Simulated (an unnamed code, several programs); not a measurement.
CaSnO₃ (started from an entry of an open crystallographic database), relaxed with PBE in the unnamed code (plane waves, PAW): the symmetry is R-3 (No. 148, trigonal); a = 5.563 Å, c = 15.462 Å in the conventional setting, 13.81 Å³ an atom. Ca has 6 O at 2.30–2.48 Å; Sn has 6 O at 2.08–2.15 Å; O has 2 Sn at 2.08–2.15 Å and 2 Ca at 2.30–2.48 Å. The cell was then scaled with its shape and fractional coordinates held, which makes it stiffer than a relaxed compression. No spin polarisation and no zero-point or thermal motion.

| V (Å³/atom) | E (meV/atom) |
| --- | --- |
| 12.984 | 23.93 |
| 13.398 | 5.63 |
| 13.813 | 0.00 |
| 14.641 | 19.04 |

(1) Pass a cubic E = c₀ + c₁u + c₂u² + c₃u³, with u = V − 13.709 Å³, through these points.

(2) Where is the minimum, and what bulk modulus follows?

(3) Predict the energy and the pressure at the withheld volume, 14.227 Å³.

## Answers

(1) c₀ = 0.32, c₁ = -6.452, c₂ = 32.714, c₃ = -4.5518 (meV and Å³).

(2) dE/du = 0 at u = +0.101, so V₀ = 13.81 Å³. B = V₀ d²E/dV² = 13.81 × (2c₂ + 6c₃u) = 13.81 × 62.677 = 866 meV/Å³, and 1 meV/Å³ is 0.16022 GPa: 139 GPa. A third-order Birch-Murnaghan fit to all five points gives 13.81 Å³ and 137 GPa.

(3) With u = +0.518: E ≈ 5.12 meV and P = −dE/dV ≈ -3.81 GPa. The run gives 5.04 meV and, from its stress, -3.78 GPa.

Timing: 5 of the runs behind this (PBE single point; inputs of 10 atoms) needed 3.1 to 3.4 s of wall time each (median 3.2 s), on 2 threads of Arm Neoverse V1. Launch command: `dft run input.yaml --threads 2 --pin off --max-ram 3686MiB --backend cpu --events-out ev --progress --plain --runs-dir out`. The hosts were shared, and the unnamed code was a development build.
